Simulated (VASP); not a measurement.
Runs of VASP 6.6.1 on SiRh. It takes space group Pnma (No. 62, orthorhombic). Conventional cell: a = 5.538 Å, b = 3.062 Å, c = 6.370 Å, α = 90.00°, β = 90.00°, γ = 90.00°. Si (site symmetry m) is surrounded by 6 Rh at 2.41 to 2.49 Å and 2 Si at 2.66 Å. Rh (site symmetry m) is surrounded by 6 Si at 2.41 to 2.49 Å. The cell comes from a database or a generator and needn't be the stable form of this composition.

| k mesh | cutoff (eV) | smearing | gap on the mesh (eV) | pressure (GPa) |
| --- | --- | --- | --- | --- |
| 6 × 12 × 6 | 700 | gaussian 0.1 eV | none | 0.1 |
| 6 × 12 × 6 | 900 | gaussian 0.1 eV | none | 0.1 |
| 6 × 12 × 6 | 520 | gaussian 0.5 eV | none | (a) |
| 10 × 18 × 8 | 520 | gaussian 0.1 eV | none | 0.0 |

Alike in all rows: task single point; level PBEsol; potentials or basis VASP PAW PBE potentials, release 64 (Si, Rh_pv); no spin polarisation; cell as given.

Fill in the values left out.

(a) 0.4.

Caveats: the PAW data sets were made with another functional, which shifts forces and pressure a little.

A k mesh can miss the band edges, and the runs leave out spin-orbit coupling on Rh.

A gap of «none» marks a metal or a gap under the smearing width.

Cost: 4 timed runs behind this (PBEsol single point; inputs of 8 atoms) took 6.5 to 18 min of wall time each, on one MPI rank of Intel Xeon Platinum 8488C (Sapphire Rapids). Launch command: `mpirun -np 1 vasp_std > vasp.out`. The hosts were shared, so the times are rough.
